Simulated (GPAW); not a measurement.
SrGeO3: equation of state with LDA

Crystal: SrGeO3.

```xyz
5
Lattice="3.8568 0.0000 0.0000 0.0000 3.8568 0.0000 0.0000 0.0000 3.8568" Properties=species:S:1:pos:R:3 pbc="T T T"
Sr    0.0000    0.0000    0.0000
Ge    1.9284    1.9284    1.9284
O     0.0000    1.9284    1.9284
O     1.9284    0.0000    1.9284
O     1.9284    1.9284    0.0000
```

The cell comes from a database or a generator and needn't be the stable form of this composition.

| Property | Result |
| --- | --- |
| Program | GPAW 26.7.0 |
| Task | equation of state |
| Functional | LDA |
| Potentials or basis | the program's PAW data sets (release 1.2.1) made for this functional |
| Cutoff | 800 eV |
| Basis | pw |
| k mesh | 7 × 7 × 7 |
| Occupations | fermi-dirac, width 0.05 eV |
| Spin | no spin polarisation |
| Maxiter | 150 |
| Eos scales | [0.94, 0.96, 0.98, 1.0, 1.02, 1.04, 1.06] |

```yaml
Equilibrium_volume: "10.76 Å³/atom (rough: see the caveat)"
Bulk_modulus: 198 GPa (rough)
```

Energy against volume, from the lowest point:
```
volume (Å³/atom)  energy (meV/atom)
          10.786               0.00
          11.015               3.47
          11.245              12.18
          11.474              25.60
          11.703              43.19
          11.933              64.45
          12.162              88.92
```

Run time: 2.5 min on 1 thread of Intel(R) Xeon(R) 6975P-C (Granite Rapids), with other jobs on the host, peak memory 0.29 GiB.

Caveat: the minimum lies near or beyond the end of the volumes run.
